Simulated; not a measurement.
Here is a calculation.

The input input.yaml:

```yaml
crystal:
  lattice:
    - [4.1681106533, 0.0, 0.0]
    - [-2.0840553266, 3.6096897115, 0.0]
    - [0.0, 0.0, 6.83999007]
  atoms:
    - { symbol: In, position: [0.3333333333, 0.6666666667, 0.00019625] }
    - { symbol: In, position: [0.6666666667, 0.3333333333, 0.50019625] }
    - { symbol: P, position: [0.3333333333, 0.6666666667, 0.37480475] }
    - { symbol: P, position: [0.6666666667, 0.3333333333, 0.87480475] }
hamiltonian:
  xc: rpbe
  pseudopotentials: { kind: paw }
kpoints:
  mp_grid: { grid: [7, 7, 4] }
scf:
  occupations: { method: fermi_dirac, width: 0.05 }
output:
  forces: true
  stress: true
  eigenvalues: true
relax:
  f_tol: 0.01
  max_steps: 40
  cell: { stress_tol: 0.05 }
```

Potentials or basis: built-in PAW.

Launch:

```bash
$ dft run input.yaml --threads 2 --pin off --max-ram 5632MiB --backend cpu --events-out ev --progress --plain --runs-dir out
```

Question: Predict the relaxed volume.

Answer: 27.23 Å³/atom.

Question: Predict the space group after relaxing (to 0.05 Å).

Answer: P6_3mc (No. 186).

The path:
```tsv
step	energy change (eV)	largest force (eV/Å)	volume (Å³)
1	0.0000	0.0010	102.91
2	-0.0588	0.0025	109.98
3	-0.0608	0.0014	109.02
4	-0.0608	0.0009	108.92
5	-0.0623	0.0009	108.92
```

Caveat: odd divisions of the mesh miss points on the zone boundary, where band edges often lie, so the gap on the mesh can be too wide; the plane-wave basis is chosen anew once the cell has moved, so the energies of steps on either side of that aren't comparable; spin-orbit coupling is left out, which moves the levels of the heavy elements; the PAW data sets come from PBE, with cores solved anew for the run's functional, which leaves a small shift of forces and pressure.

The RPBE cell relaxation behind this (4 atoms in its input) needed 20 s (wall time) on 2 threads of Intel Xeon at 2.7 GHz, with a peak memory of 0.42 GiB. The host was shared with other jobs. The program was a development build.
